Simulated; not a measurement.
This session for a relaxation followed by a look at the electronic structure of BaHg, space group Pm-3m with the program through its Python package holds a mistake.

The cells in order, each with its output:

**Cell 1**
```python
import dft as az
from ase import Atoms
import numpy as np


def count_gap(report):
    # lowest empty less highest filled band, counting bands; zero where they overlap
    return max(report.get("gap_by_band_count_ev") or 0.0, 0.0)


def configured(crystal, spacing):
    return (
        crystal.calculation()
        .basis(-41 * az.Ry)
        .scf(tolerance=1e-09)
        .functional("lda")
        .occupations("Gaussian", width=0.1)
        .pseudopotentials("paw")
        .kpoints(spacing=spacing)
    )

atoms = Atoms(
    ["Ba", "Hg"],
    scaled_positions=[
        [0.0, 0.0, 0.0],
        [0.5, 0.5, 0.5],
    ],
    cell=[
        [4.17876, 0.0, 0.0],
        [0.0, 4.17876, 0.0],
        [0.0, 0.0, 4.17876],
    ],
    pbc=True,
)
xtal = az.Crystal.from_ase(atoms)
```

**Cell 2**
```python
len(xtal.resolved().sites)
```
Output:
```text
2
```

**Cell 3**
```python
relaxed = configured(xtal, 0.3).relax(cell=True, force_tolerance=0.01, max_steps=40).checkpoint(write="relax.run").run()
cell = np.asarray(relaxed.lattice.cell_ang)
print("relaxed edges (A):", np.linalg.norm(cell, axis=1).round(4), " volume:", round(abs(np.linalg.det(cell)), 3), "A^3")
for site in relaxed.lattice.sites:
    print(" ", site.symbol, np.round(site.position_frac, 4) + 0.0)
```
Output:
```text
Traceback (most recent call last):
  File "<cell 3>", line 1, in <module>
    relaxed = configured(xtal, 0.3).relax(cell=True, force_tolerance=0.01, max_steps=40).checkpoint(write="relax.run").run()
  ...
dft.RefusalError: invalid value for `basis.ecutwfc`: must be finite and > 0; got -557.833418042754 eV
```

What is wrong, and how is it mended?

The fault: the cutoff is negative. The change:

```diff
--- before
+++ after
@@
         crystal.calculation()
-        .basis(-41 * az.Ry)
+        .basis(41 * az.Ry)
         .scf(tolerance=1e-09)
```

Notebook, run cell by cell (the value of a cell's last expression is shown):

```python
import dft as az
from ase import Atoms
import numpy as np


def count_gap(report):
    # lowest empty less highest filled band, counting bands; zero where they overlap
    return max(report.get("gap_by_band_count_ev") or 0.0, 0.0)


def configured(crystal, spacing):
    return (
        crystal.calculation()
        .basis(41 * az.Ry)
        .scf(tolerance=1e-09)
        .functional("lda")
        .occupations("Gaussian", width=0.1)
        .pseudopotentials("paw")
        .kpoints(spacing=spacing)
    )

atoms = Atoms(
    ["Ba", "Hg"],
    scaled_positions=[
        [0.0, 0.0, 0.0],
        [0.5, 0.5, 0.5],
    ],
    cell=[
        [4.17876, 0.0, 0.0],
        [0.0, 4.17876, 0.0],
        [0.0, 0.0, 4.17876],
    ],
    pbc=True,
)
xtal = az.Crystal.from_ase(atoms)
```

```python
len(xtal.resolved().sites)
```

    2

```python
relaxed = configured(xtal, 0.3).relax(cell=True, force_tolerance=0.01, max_steps=40).checkpoint(write="relax.run").run()
cell = np.asarray(relaxed.lattice.cell_ang)
print("relaxed edges (A):", np.linalg.norm(cell, axis=1).round(4), " volume:", round(abs(np.linalg.det(cell)), 3), "A^3")
for site in relaxed.lattice.sites:
    print(" ", site.symbol, np.round(site.position_frac, 4) + 0.0)
```

    DeckWarning: relax.cell: scf.convergence.dr2_threshold = 1e-9 eV is looser than the 2e-10 eV advised for a relaxation that steers and ends on the stress (1e-10 eV for each atom of the cell: 2). What an SCF threshold leaves in a stress goes as its square root, and in the free energy as the threshold itself, and one [...]
    relaxed edges (A): [4.0346 4.0346 4.0346]  volume: 65.676 A^3
      Ba [0. 0. 0.]
      Hg [0.5 0.5 0.5]

```python
final = az.Crystal.from_checkpoint("relax.run")
done = configured(final, 0.22).functional("lda").stress().band_table().density_of_states(energy_step=0.05).run()
report = done.report
```

    DeckWarning: crystal.checkpoint: the structure is that of relax.run, a `relax` run, at its step 4: its result, under lda at a charge of 0 e; 2 atoms read, 0 with a starting moment [...]
    DeckWarning: output.stress: scf.convergence.dr2_threshold = 1e-9 eV is looser than the 2e-10 eV advised for a printed stress (1e-10 eV for each atom of the cell: 2). What an SCF threshold leaves in a stress goes as its square root, and in the free energy as the threshold itself, and one threshold admits the most on a [...]

```python
sorted(key for key in report if key.endswith("_ev"))
```

    ['eigenvalues_ev', 'energy_sigma0_ev', 'entropy_ts_ev', 'fermi_energy_ev', 'free_energy_ev',
     'gap_by_band_count_ev', 'harris_foulkes_ev', 'internal_energy_ev', 'lagrangian_above_aufbau_ev',
     'lagrangian_ev', 'lagrangian_sigma0_ev', 'loop_eigenvalues_ev', 'loop_fermi_energy_ev',
     'occupations_fermi_energy_ev', 'residual_norms_ev']

```python
report["kweights"]
```

    [0.001953125, 0.01171875, 0.01171875, 0.01171875, 0.005859375, 0.0234375, 0.046875, 0.046875,
     0.0234375, 0.0234375, 0.046875, 0.0234375, 0.0234375, 0.0234375, 0.005859375, 0.015625, 0.046875,
     0.046875, 0.0234375, 0.046875, 0.09375, 0.046875, 0.046875, 0.046875, 0.01171875, 0.015625,
     0.046875, 0.0234375, 0.046875, 0.046875, 0.01171875, 0.015625, 0.0234375, 0.01171875, 0.001953125]

```python
dos = done.density_of_states()
print(f"pressure at the relaxed cell {np.trace(report['stress_gpa']) / 3:.3f} GPa, gap by band count {count_gap(report):.3f} eV")
if count_gap(report) == 0:
    print("states/eV at the Fermi level:", round(float(np.interp(dos.fermi_ev, dos.energies_ev, dos.spin_summed_g_bin_mean_per_ev)), 3))
```

    pressure at the relaxed cell -0.349 GPa, gap by band count 0.000 eV
    states/eV at the Fermi level: 1.342

Reading the output:
- The zero of the levels is a convention of the potentials, so an absolute Fermi energy is no work function.
- A gap by band count of zero or less means overlapping bands, a metal.
- The structure comes from a database of computed cells and needn't be a stable or known phase.
- Gaps and levels are Kohn-Sham values on a finite set of k-points, without spin-orbit coupling.
- Warnings are shown shortened and without file and line.
- Where the second run takes another functional or mesh than the relaxation, its pressure isn't zero; pressure is positive in compression.
- The computed bands are complete only to about 2.7 eV above the Fermi level; beyond that the density of states is undercounted.
- Run time: 8.2 s on 1 thread of Intel(R) Xeon(R) 6975P-C (Granite Rapids), with other jobs on the host, peak memory 0.49 GiB.
